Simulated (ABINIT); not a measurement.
Crystal: NbRu3.

```xyz
4
Lattice="2.7751 0.0000 0.0000 -1.3875 2.4033 0.0000 0.0000 0.0000 9.0133" Properties=species:S:1:pos:R:3 pbc="T T T"
Ru    0.0000    1.6022    2.1190
Ru    0.0000    1.6022    6.8943
Ru    0.0000    0.0000    0.0000
Nb    0.0000    0.0000    4.5066
```

The cell comes from a database or a generator and needn't be the stable form of this composition.

- Program: ABINIT 10.8.3 (patched build)
- Task: relaxation of cell and atoms
- Functional: LDA
- Potentials or basis: JTH PAW LDA v2.0
- Cutoff: 435 eV
- k mesh: 11 × 11 × 3
- Occupations: fermi-dirac, width 0.05 eV
- Spin: no spin polarisation

At the start: pressure -17.4 GPa; volume 15.03 Å³/atom.

How do energy, volume and symmetry change on relaxing?

Over 8 steps the energy falls by 56.2 meV/atom and the volume is 14.07 Å³/atom (-6.4 %); space group P-6m2 (No. 187, to 0.05 Å).

Step by step:
```csv
step,energy change (eV),largest force (eV/Å),pressure (GPa),volume (Å³)
1,0.0000,0.3463,-17.41,60.11
2,-0.2158,0.1107,-3.63,56.97
3,-0.2241,0.0420,0.43,56.20
4,-0.2244,0.0483,0.07,56.27
5,-0.2247,0.0472,-0.12,56.31
6,-0.2247,0.0374,-0.08,56.30
7,-0.2248,0.0211,0.00,56.29
8,-0.2248,0.0062,0.04,56.29
```

Final structure:
```cif
data_structure
_symmetry_space_group_name_H-M 'P 1'
_symmetry_Int_Tables_number 1
_cell_length_a 2.7103
_cell_length_b 2.7103
_cell_length_c 8.8485
_cell_angle_alpha 90.000
_cell_angle_beta 90.000
_cell_angle_gamma 120.000
_cell_volume 56.29
loop_
_atom_site_label
_atom_site_type_symbol
_atom_site_fract_x
_atom_site_fract_y
_atom_site_fract_z
_atom_site_occupancy
Ru1 Ru 0.33333 0.66667 0.23400 1
Ru2 Ru 0.33333 0.66667 0.76600 1
Ru3 Ru 0.00000 0.00000 0.00000 1
Nb1 Nb 0.00000 0.00000 0.50000 1
```

Timing: the LDA cell relaxation behind this (4 atoms in its input) took 3.7 min of wall time on 4 MPI ranks of Intel Xeon Platinum 8488C (Sapphire Rapids). Launch command: `mpirun --bind-to none -np 4 abinit run.abi > log 2>&1`. The host was shared with other jobs, which can slow a run.
